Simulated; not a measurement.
# MnB2: computed properties

Computed with DFT PBE, scalar-relativistic, plane waves, PAW.

Settings: cutoff 420 eV, Γ-centred mesh 18×18×14 on the computed 3-atom cell, Gaussian smearing of 0.10 eV; collinear spin from starting moments 1.89 0 0 μB.

The structure is relaxed at this level of theory with its symmetry kept. Whether it is the stable form of this composition wasn't checked.

Space group P6/mmm (No. 191). a = 2.983 Å, b = 2.983 Å, c = 2.932 Å, α = 90.00°, β = 90.00°, γ = 120.00°
```
atom site symmetry x y z
  Mn    1a     6/mmm  0.0000  0.0000  0.0000
   B    2d      -6m2  0.3333  0.6667  0.5000
```

| Property | Result |
| --- | --- |
| Space group | P6/mmm (No. 191) |
| Volume per atom | 50.8 bohr³ |
| Formation energy from the elements' standard states (uncorrected) | -0.281 eV/atom |
| Kohn–Sham band gap | none (metal) |
| Density of states at the Fermi level | 0.90 states/eV per cell |
| Löwdin character within 0.5 eV of the Fermi level | Mn 3d 74 %, B 2p 22 % |
| Bader charges (e) | Mn (1 in the cell) 0.86, B (2 in the cell) -0.43 |
| Total moment | 1.79 μB per cell |
| Site moments (μB; atoms counted from 1 over the whole cell) | Mn (atom 1) 1.72 |

Only parallel moments were tried here.

Only this magnetic start was tried.

Time and hardware: 3 timed runs behind this (inputs of 3 to 29 atoms) took 0.82 to 96 s of wall time each, on 1 to 10 threads of Intel Xeon 6975P-C (Granite Rapids) or Intel Xeon Platinum 8259CL (Skylake/Cascade Lake), where recorded. Some hosts were shared, and the program was a development build.
